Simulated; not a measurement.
CeSiO₄, one structure, two calculations

Cell: an entry of the Crystallography Open Database (COD), its atoms then relaxed with PBE in this cell.

Space group I4_1/amd:1 (No. 141); a = 6.9564, c = 6.1953 Å.

```csv
site,Wyckoff,site symmetry,x,y,z
Ce,4a,-4m2,0.0000,0.5000,0.2500
Si,4b,-4m2,0.5000,0.0000,0.2500
O,16h,.m.,0.5000,0.3194,0.8312
```

One atom of each set is listed; the run and its k-mesh use a cell of 12 atoms with edges of 5.81, 5.81, 5.81 Å.

First run. All values are calculated (DFT, PBE, plane waves and PAW, scalar-relativistic, 420 eV cutoff, Γ-centred 5×5×5 k-points, Fermi–Dirac smearing 0.02 eV), not measured.

| site | V_zz (10²¹ V/m²) | η |
| --- | --- | --- |
| Ce | -0.054 | 0.00 |
| Si | -1.81 | 0.00 |
| O | 4.19 | 0.54 |

Second run. The same atoms and settings, except that the functional is LDA.

**Question.** What does the second run give?

**Answer.** 

```csv
site,V_zz,η,change of V_zz
Ce,0.24,0.00,+0.29
Si,-1.82,0.00,-0.01
O,3.93,0.49,-0.26
```

The largest change of V_zz is on Ce, from -0.054 to 0.24. In per cent, |V_zz| changes by +1 on Si, -6 on O (all sites that start above 0.5). V_zz changes sign on Ce (same axis).

Without spin–orbit coupling the gradients at and beside Ce can be off by some per cent, at some sites by more.
For the first run: At this cell the PBE pressure is 7 GPa, so with PBE the cell would grow if it were relaxed.

Timing: of two timed runs behind this (inputs of 12 atoms), the shorter took 16 s of wall time and the longer 30 s, on one thread of Arm Neoverse V2. Launch command: `dft run input.yaml --threads 1 --pin off --max-ram 2560MiB --backend cpu --events-out ev --progress --plain --runs-dir out`. The hosts were shared with other jobs. The program was a development build.
